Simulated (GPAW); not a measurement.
Runs of GPAW 26.7.0 on CdS (Greenockite). Symmetry: P6_3mc, No. 186, hexagonal system. The conventional cell has a = 4.150 Å, b = 4.150 Å, c = 6.737 Å, α = 90.00°, β = 90.00°, γ = 120.00°. Cd (site symmetry 3m) is surrounded by 4 S at 2.53 to 2.54 Å. S (site symmetry 3m) has 4 Cd at 2.53 to 2.54 Å as nearest neighbours. 

| task | level | potentials or basis | cell | k mesh | cutoff (eV) | smearing | response ecut | response k mesh | response bands | kernels | coarser k mesh | gap on the mesh (eV) | pressure (GPa) | largest force (eV/Å) |
| --- | --- | --- | --- | --- | --- | --- | --- | --- | --- | --- | --- | --- | --- | --- |
| single point | PBE | GPAW PAW data sets (gpaw-data 1.2.1), pw | as given | 7 × 7 × 4 | 600 | gaussian 0.03 eV | - | - | - | - | - | 1.18 | 1.8 | 0.07 |
| dielectric tensor | AM05 | PAW data sets generated in the run's folder for this functional, pw | as given | 6 × 6 × 3 | 450 | fermi-dirac 0.001 eV | 80 eV | 9 × 9 × 5 | 58 | ["RPA"] | 9 × 9 × 5 | 1.16 | - | - |
| dielectric tensor | RPBE | the program's PAW data sets (release 1.2.1) made for this functional, pw | as given | 6 × 6 × 3 | 450 | fermi-dirac 0.001 eV | 80 eV | 9 × 9 × 5 | 58 | ["RPA"] | 9 × 9 × 5 | (b) | - | - |
| relaxation of cell and atoms | PBEsol | PAW data sets generated in the run's folder for this functional, pw | relaxed to 30 GPa | 6 × 6 × 3 | 600 | fermi-dirac 0.05 eV | - | - | - | - | - | 0.90 | 29.9 | - |
| relaxation of cell and atoms | PBEsol | PAW data sets generated in the run's folder for this functional, pw | relaxed to 20 GPa | 6 × 6 × 3 | 600 | fermi-dirac 0.05 eV | - | - | - | - | - | (a) | 20.0 | 0.02 |

Alike in all rows: no spin polarisation.

Question: Fill in the values left out.

Answer: (a) 1.47; (b) 1.36.

Caveats: the long-wavelength limit can be off by several per cent where d states take part (some runs); an odd mesh through Γ misses points on the zone boundary, where band edges often lie (some runs); the real-space grid changes only in steps as the cell moves (some runs).

A k mesh can miss the band edges, and the runs leave out spin-orbit coupling on Cd.

Timing: 5 timed runs behind this (inputs of 4 atoms) took 51 s to 15 min of wall time each (median 3.2 min), on one thread of various Arm Neoverse and Intel Xeon processors. Of these: PBE single point, 51 s; PBEsol cell relaxation (2 runs), 5 to 15 min each. This isn't a like-for-like benchmark. The hosts were shared with other jobs, which can slow a run.
